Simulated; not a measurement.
Crystal: GeSe.

```
Se Ge
1.0
    10.79000    0.00000    0.00000
     0.00000    3.82000    0.00000
     0.00000    0.00000    4.38000
Se Ge
4 4
Direct
  0.14800 0.25000 0.50300
  0.64800 0.25000 0.99700
  0.35200 0.75000 0.00300
  0.85200 0.75000 0.49700
  0.87900 0.25000 0.10600
  0.37900 0.25000 0.39400
  0.62100 0.75000 0.60600
  0.12100 0.75000 0.89400
```

```yaml
Program: an electronic-structure code
Task: relaxation of cell and atoms
Functional: PBEsol
Dispersion: D4
Potentials_or_basis: built-in PAW
Cutoff: "420 eV (not typed: the program's choice for these potentials)"
k_mesh: 3 × 7 × 6
Occupations: fermi-dirac, width 0.05 eV
Spin: no spin polarisation
```

At the start: volume 22.57 Å³/atom.

Question: Where does the relaxation end?

Answer: It ends after 7 steps and the volume is 21.52 Å³/atom (-4.6 %); space group Pnma (No. 62, to 0.05 Å).

The path:
| step | energy change (eV) | largest force (eV/Å) | volume (Å³) |
| --- | --- | --- | --- |
| 1 | 0.0000 | 0.2040 | 180.53 |
| 2 | -0.0822 | 0.0854 | 172.60 |
| 3 | -0.0897 | 0.0344 | 172.33 |
| 4 | -0.0908 | 0.0249 | 172.25 |
| 5 | -0.0910 | 0.0083 | 172.33 |
| 6 | -0.0911 | 0.0022 | 172.16 |
| 7 | -0.0899 | 0.0022 | 172.16 |

Final structure:
```cif
data_structure
_symmetry_space_group_name_H-M 'P 1'
_symmetry_Int_Tables_number 1
_cell_length_a 10.6464
_cell_length_b 3.8415
_cell_length_c 4.2095
_cell_angle_alpha 90.000
_cell_angle_beta 90.000
_cell_angle_gamma 90.000
_cell_volume 172.16
loop_
_atom_site_label
_atom_site_type_symbol
_atom_site_fract_x
_atom_site_fract_y
_atom_site_fract_z
_atom_site_occupancy
Se1 Se 0.14288 0.25000 0.49459 1
Se2 Se 0.64288 0.25000 0.00541 1
Se3 Se 0.35712 0.75000 0.99459 1
Se4 Se 0.85712 0.75000 0.50541 1
Ge1 Ge 0.88009 0.25000 0.10111 1
Ge2 Ge 0.38009 0.25000 0.39889 1
Ge3 Ge 0.61991 0.75000 0.60111 1
Ge4 Ge 0.11991 0.75000 0.89889 1
```

Caveat: the plane-wave basis is chosen anew once the cell has moved, so the energies of steps on either side of that aren't comparable; the PAW data sets come from PBE, with cores solved anew for the run's functional, which leaves a small shift of forces and pressure.

The PBEsol+D4 cell relaxation behind this (8 atoms in its input) took 70 s (wall time) on 4 threads of Intel Xeon at 2.7 GHz, with a peak memory of 0.84 GiB. Launch command: `dft run input.yaml --threads 4 --pin off --max-ram 11264MiB --backend cpu --events-out ev --progress --plain --runs-dir out`. The host was shared, and the program was a development build.
